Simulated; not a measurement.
**A run on In₂Se₃ that went wrong**

The input below was meant for crystalline In₂Se₃, with PBE, plane waves and PAW.

```yaml
crystal:
  lattice:
    - [3.9754087609, 0.0, 0.0]
    - [1.986098734, 3.4440312671, 0.0]
    - [0.0164400351, 0.028333768, 9.864078364]
  atoms:
    - { symbol: In, position: [0.33315194, 0.33416877, 0.8103707] }
    - { symbol: In, position: [0.66684806, 0.66583123, 0.1896293] }
    - { symbol: Se, position: [0.0, 0.0, 0.0] }
    - { symbol: Se, position: [0.3334388, 0.33118431, 0.32365472] }
    - { symbol: Se, position: [0.6665612, 0.66881569, 0.67634528] }
basis:
  ecutwfc: 420
kpoints:
  mp_grid: { grid: [10, 10, 4] }
hamiltonian:
  xc: pbe
scf:
  occupations: { method: gaussian, width: 0.01 }
  max_iter: 2
  convergence: { accept_max_iter: true }
  initial_density: { chi_scale: 0, normalization: atom }
output:
  forces: true
  stress: true
  eigenvalues: true
```

Command:

```bash
dft run input.yaml --threads 1 --pin off --max-ram 2560MiB --backend cpu --events-out ev --progress --plain --runs-dir out
```

From the log (HF is the Harris–Foulkes energy, dr2 the density residual in eV):

```text
Warning: output.stress: scf.convergence.accept_max_iter lets an SCF close with its threshold on dr2 unmet. What such a close leaves in the stress no threshold then bounds, and a free energy that looks settled does not show it. To mend it, remove scf.convergence.accept_max_iter
Pseudopotential: In, paw, valence charge 13, recommended cutoff 420 eV (normal)
Pseudopotential: Se, paw, valence charge 16, recommended cutoff 420 eV (normal)
Crystal: 5 atoms, lattice volume = 135.053 Å³
Basis set: ecut = 420 eV, 2667 PW (Γ), exchange–correlation on 54×54×144 points (8 copies of the dense FFT grid, shifted against one another)
Bands: 45, of which v1, the nominal top of the filled ones, is band 37 counted from 1 (36 counted from 0)
Symmetry: 2 space group operations
Space group: P-1 (ITA 2), of the structure as read, at distance tolerance 5.1e-5 Å
k-points: 204 of 400
Initial density: superposition of atomic densities
SCF iter   1: HF=-27606.019985 eV  Δρ=3.24e-2  dr2=2.52e0
SCF iter   2: F=-27605.213837 eV  HF=-27605.379612 eV  Δρ=1.66e-2  dr2=3.87e-1
stopped at the declared iteration budget: scf.max_iter = 2 spent with dr2 = 3.9e-1 eV against the standard gate 1.0e-7 eV (scf.convergence.accept_max_iter; the run is reported unconverged — every observable carries the unconverged density's error)
SCF 1 stopped at its iteration budget after 2 iterations (unconverged): F = -27605.213837 eV  dr2 = 3.87e-1
SCF stopped at the declared iteration budget after 2 iterations (unconverged)
Free energy (F): -27605.213837 eV
E sigma→0 (E₀):  -27605.213837 eV
Fermi energy:    7.091278 eV
--- Forces (eV/Å), atoms counted from 1 ---
  atom   1  In     0.00263881     0.00335690     0.01824812
  atom   2  In    -0.00263881    -0.00335690    -0.01824812
  atom   3  Se     0.00000000     0.00000000     0.00000000
  atom   4  Se     0.00124280     0.00172316     0.16582349
  atom   5  Se    -0.00124280    -0.00172316    -0.16582349
--- Stress (GPa, compression-positive) ---
        2.181904       0.005340      -0.004281
        0.005340       2.182837      -0.006602
       -0.004280      -0.006602       2.027511
  P = ⅓ Tr σ = 2.1308 GPa (21.308 kbar)
```

Problem. What is the cause?
A. An unconverged density accepted at the iteration limit
B. A relaxation cut at too few steps
C. An atom listed twice
D. No spin polarisation on a magnet
E. Two atoms' positions swapped

Solution. A. The numbers come from a density that isn't self-consistent. The cure is a higher limit and no acceptance.

Fix (which also takes the starting density of the reference run):

```diff
 scf:
-  max_iter: 2
-  convergence: { accept_max_iter: true }
-  initial_density: { chi_scale: 0, normalization: atom }
```

With the mended input the run converges and gives a gap on the mesh of 0.25 eV, a largest force of 0.238 eV/Å.

The mended run took 2.7 min on 1 thread of AMD EPYC (Zen 3), on a shared host, peak memory 0.98 GiB.